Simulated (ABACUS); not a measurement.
# GeSe (Pnma) in ABACUS: reference runs

Aim: a first look at GeSe with PBE, on the cell as given and on a disturbed one.

All numbers are computed with ABACUS 3.10.1; they aren't measurements. Logs are shortened: lines on timing, memory, paths and dates and some standing lists are left out, and cuts for length are marked.

**1. The structure**

The structure is orthorhombic, space group Pnma (No. 62). The conventional cell has a = 10.790 Å, b = 3.820 Å, c = 4.380 Å, α = 90.00°, β = 90.00°, γ = 90.00°. Se (site symmetry m) is surrounded by 3 Ge at 2.54 to 2.58 Å. Ge (site symmetry m) has 3 Se at 2.54 to 2.58 Å as nearest neighbours.

**2. Single point, PBE**

INPUT

```
INPUT_PARAMETERS
suffix              GeSe
calculation         scf
basis_type          pw
pseudo_dir          ./
symmetry            1
dft_functional      pbe
ecutwfc             87
pseudo_rcut         10
nspin               1
nbands              72
ks_solver           dav
smearing_method     fd
smearing_sigma      0.00367493
scf_thr             1e-08
scf_nmax            100
mixing_type         broyden
mixing_beta         0.7
cal_force           1
cal_stress          1
kpar                4
```

STRU

```
ATOMIC_SPECIES
Se 78.9710 Se.upf
Ge 72.6300 Ge.upf

LATTICE_CONSTANT
1.8897261246

LATTICE_VECTORS
10.7900000000 0.0000000000 0.0000000000
0.0000000000 3.8200000000 0.0000000000
0.0000000000 0.0000000000 4.3800000000

ATOMIC_POSITIONS
Direct

Se
0.0
4
0.1480000000 0.2500000000 0.5030000000 1 1 1
0.6480000000 0.2500000000 0.9970000000 1 1 1
0.3520000000 0.7500000000 0.0030000000 1 1 1
0.8520000000 0.7500000000 0.4970000000 1 1 1

Ge
0.0
4
0.8790000000 0.2500000000 0.1060000000 1 1 1
0.3790000000 0.2500000000 0.3940000000 1 1 1
0.6210000000 0.7500000000 0.6060000000 1 1 1
0.1210000000 0.7500000000 0.8940000000 1 1 1
```

KPT

```
K_POINTS
0
Gamma
3 7 6 0 0 0
```

Potentials or basis: PseudoDojo NC SR 0.4.1 PBE standard, plane waves.

Run with:

```console
$ OMP_NUM_THREADS=1 mpirun -np 4 abacus > log
```

running log:

```text
ABACUS v3.10.1

               Atomic-orbital Based Ab-initio Computation at UStc

 ------------------------------------------------------------------------------------

 READING GENERAL INFORMATION
                           global_out_dir = OUT.GeSe/
                           global_in_card = INPUT
                               pseudo_dir = ./
                              orbital_dir =
                                    DSIZE = 4
                                    GSIZE = 1

 READING UNITCELL INFORMATION
                                    ntype = 2
                  lattice constant (Bohr) = 1.88973
              lattice constant (Angstrom) = 1

 READING ATOM TYPE 1
                               atom label = Se
                      L=0, number of zeta = 1
                      L=1, number of zeta = 1
                      L=2, number of zeta = 1
             number of atom for this type = 4

 READING ATOM TYPE 2
                               atom label = Ge
                      L=0, number of zeta = 1
                      L=1, number of zeta = 1
                      L=2, number of zeta = 1
             number of atom for this type = 4

                        TOTAL ATOM NUMBER = 8
DIRECT COORDINATES
    atom                   x                   y                   z     mag                  vx                  vy                  vz
taud_Se1            0.1480000000        0.2500000000        0.5030000000  0.0000        0.0000000000        0.0000000000        0.0000000000
taud_Se2            0.6480000000        0.2500000000        0.9970000000  0.0000        0.0000000000        0.0000000000        0.0000000000
taud_Se3            0.3520000000        0.7500000000        0.0030000000  0.0000        0.0000000000        0.0000000000        0.0000000000
taud_Se4            0.8520000000        0.7500000000        0.4970000000  0.0000        0.0000000000        0.0000000000        0.0000000000
taud_Ge1            0.8790000000        0.2500000000        0.1060000000  0.0000        0.0000000000        0.0000000000        0.0000000000
taud_Ge2            0.3790000000        0.2500000000        0.3940000000  0.0000        0.0000000000        0.0000000000        0.0000000000
taud_Ge3            0.6210000000        0.7500000000        0.6060000000  0.0000        0.0000000000        0.0000000000        0.0000000000
taud_Ge4            0.1210000000        0.7500000000        0.8940000000  0.0000        0.0000000000        0.0000000000        0.0000000000

                          Volume (Bohr^3) = 1218.3
                             Volume (A^3) = 180.534

 Lattice vectors: (Cartesian coordinate: in unit of a_0)
               +10.79                  +0                  +0
                   +0               +3.82                  +0
                   +0                  +0               +4.38
 Reciprocal vectors: (Cartesian coordinate: in unit of 2 pi/a_0)
           +0.0926784                  -0                  +0
                   -0            +0.26178                  -0
                   +0                  -0           +0.228311
 The esolver type has been set to : ksdft_pw

                PAO radial cut off (Bohr) = 10

 Read in pseudopotential file is Se.upf
                     pseudopotential type = NC
          exchange-correlation functional = PBE
[... 230 lines left out ...]
 -------------------------------------------
                                 init_chg = atomic

 PW ALGORITHM --------------- ION=   1  ELEC=   1--------------------------------

 Notice: Threshold on eigenvalues was too large.
 hsover_error=1.2 > DRHO=0.110489
 Origin diag ethr = 0.01
 New diag ethr = 9.20743e-05

 Density error is 0.109046359321
                          Error Threshold = 9.20742937985e-05
----------------------------------------------------------
     Energy           Rydberg                 eV
----------------------------------------------------------
 E_KohnSham     -1684.5580221052     -22919.5877122413
 E_Harris       -1682.5142504077     -22891.7807717429
 E_Fermi        0.7270203213         9.8916189310
----------------------------------------------------------
[... 75 lines left out ...]
 Density error is 4.21094817858e-09
                          Error Threshold = 3.50895096537e-11
----------------------------------------------------------
     Energy           Rydberg                 eV
----------------------------------------------------------
 E_KohnSham     -1684.5836877857     -22919.9369117379
 E_KS(sigma->0) -1684.5836862900     -22919.9368913884
 E_Harris       -1684.5833052827     -22919.9317075185
 E_band         -144.1309149489      -1961.0017012581
 E_one_elec     -847.5834662957      -11531.9646722127
 E_Hartree      477.8591260951       6501.6069561943
 E_xc           -368.1298993851      -5008.6642358041
 E_Ewald        -946.7294452086      -12880.9149192163
 E_entropy(-TS) -0.0000029913        -0.0000406990
 E_descf        0.0000000000         0.0000000000
 E_exx          0.0000000000         0.0000000000
 E_Fermi        0.7357010386         10.0097261491
----------------------------------------------------------

 charge density convergence is achieved
 final etot is -22919.936912 eV
 EFERMI = 10.009726149 eV

 STATE ENERGY(eV) AND OCCUPATIONS    NSPIN == 1
 1/8 kpoint (Cartesian) = 0.0000 0.0000 0.0000 (16733 pws)
       1       -38.0319      0.0158730
       2       -38.0317      0.0158730
       3       -38.0317      0.0158730
       4       -38.0316      0.0158730
       5       -38.0315      0.0158730
       6       -38.0314      0.0158730
[... 434 lines left out ...]
      71        14.1757    4.14148e-38
      72        14.5639    1.75896e-41

[... levels at 2 further k points ...]

------------------------------------------------------------------------------------------
 TOTAL-FORCE (eV/Angstrom)
------------------------------------------------------------------------------------------
                       Se1        -0.2592117863         0.0000000000        -0.0353452098
                       Se2        -0.2592117863         0.0000000000         0.0353452098
                       Se3         0.2592117863         0.0000000000        -0.0353452098
                       Se4         0.2592117863         0.0000000000         0.0353452098
                       Ge1         0.2116840808         0.0000000000        -0.0370344612
                       Ge2         0.2116840808         0.0000000000         0.0370344612
                       Ge3        -0.2116840808         0.0000000000        -0.0370344612
                       Ge4        -0.2116840808         0.0000000000         0.0370344612
------------------------------------------------------------------------------------------

----------------------------------------------------------------
 TOTAL-STRESS (KBAR)
----------------------------------------------------------------
        38.8786842956         0.0000000000         0.0000000000
         0.0000000000        32.5296041796         0.0000000000
         0.0000000000         0.0000000000        25.7371087425
----------------------------------------------------------------
 TOTAL-PRESSURE: 32.381799 KBAR

 --------------------------------------------
 !FINAL_ETOT_IS -22919.9369117378810188 eV
 --------------------------------------------
```

It took 1.7 min on 4 MPI ranks of AMD EPYC 9R45 (Zen 5), shared host; peak memory 2.3 GiB.

Results:

```yaml
Free_energy: -22919.9369 eV
Pressure: 3.2 GPa
Largest_force: 0.262 eV/Å
Band_gap_on_the_k_mesh: 0.63 eV, indirect (least direct gap 0.73 eV)
```

Forces on the atoms (eV/Å):
```
Se  -0.259  0.000 -0.035
Se  -0.259  0.000  0.035
Se   0.259  0.000 -0.035
Se   0.259  0.000  0.035
Ge   0.212  0.000 -0.037
Ge   0.212  0.000  0.037
Ge  -0.212  0.000 -0.037
Ge  -0.212  0.000  0.037
```

Caveat: an odd mesh through Γ misses points on the zone boundary, where band edges often lie.

**3. Single point, PBE (atoms moved at random, drawn with an rms of 0.05 Å)**

INPUT is that of step 2.

STRU

```
ATOMIC_SPECIES
Se 78.9710 Se.upf
Ge 72.6300 Ge.upf

LATTICE_CONSTANT
1.8897261246

LATTICE_VECTORS
10.7900000000 0.0000000000 0.0000000000
0.0000000000 3.8200000000 0.0000000000
0.0000000000 0.0000000000 4.3800000000

ATOMIC_POSITIONS
Direct

Se
0.0
4
0.1442870000 0.2573780000 0.5094460000 1 1 1
0.6444000000 0.2496460000 0.9982460000 1 1 1
0.3497010000 0.7407670000 0.0018940000 1 1 1
0.8470840000 0.7461920000 0.4877110000 1 1 1

Ge
0.0
4
0.8780050000 0.2500610000 0.1132480000 1 1 1
0.3779380000 0.2509740000 0.3905470000 1 1 1
0.6183890000 0.7604610000 0.6123370000 1 1 1
0.1202450000 0.7512700000 0.8909190000 1 1 1
```

KPT is that of step 2.

Potentials or basis: PseudoDojo NC SR 0.4.1 PBE standard, plane waves.

Run with:

```console
$ OMP_NUM_THREADS=1 mpirun -np 4 abacus > log
```

Run time: 3.4 min. Hardware: 4 MPI ranks of AMD EPYC 9R45 (Zen 5), shared host; peak memory 2.8 GiB.

Results (log left out):

```yaml
Free_energy: -22919.8993 eV
Pressure: 3.7 GPa
Largest_force: 0.564 eV/Å
Band_gap_on_the_k_mesh: 0.68 eV, indirect (least direct gap 0.75 eV)
```

Forces on the atoms (eV/Å):
```
Se  -0.097 -0.176 -0.313
Se  -0.096  0.119  0.077
Se   0.310  0.215 -0.048
Se   0.338  0.092  0.442
Ge   0.146 -0.059 -0.366
Ge   0.113 -0.122  0.095
Ge  -0.358 -0.153 -0.150
Ge  -0.356  0.084  0.263
```

Stress tensor (GPa, compression positive):
```
3.73 0.14 0.04
0.14 3.86 0.21
0.04 0.21 3.61
```

Levels at points of the mesh, in eV from the valence-band top:
```csv
k point,band 58,band 59,band 60,band 61,band 62,band 63
"(0.00, 0.00, 0.00)",-1.03,-0.81,-0.07,0.68,2.48,2.59
"(0.00, 0.00, 0.50)",-0.98,-0.42,-0.33,1.28,1.29,2.09
```

Caveat: an odd mesh through Γ misses points on the zone boundary, where band edges often lie.
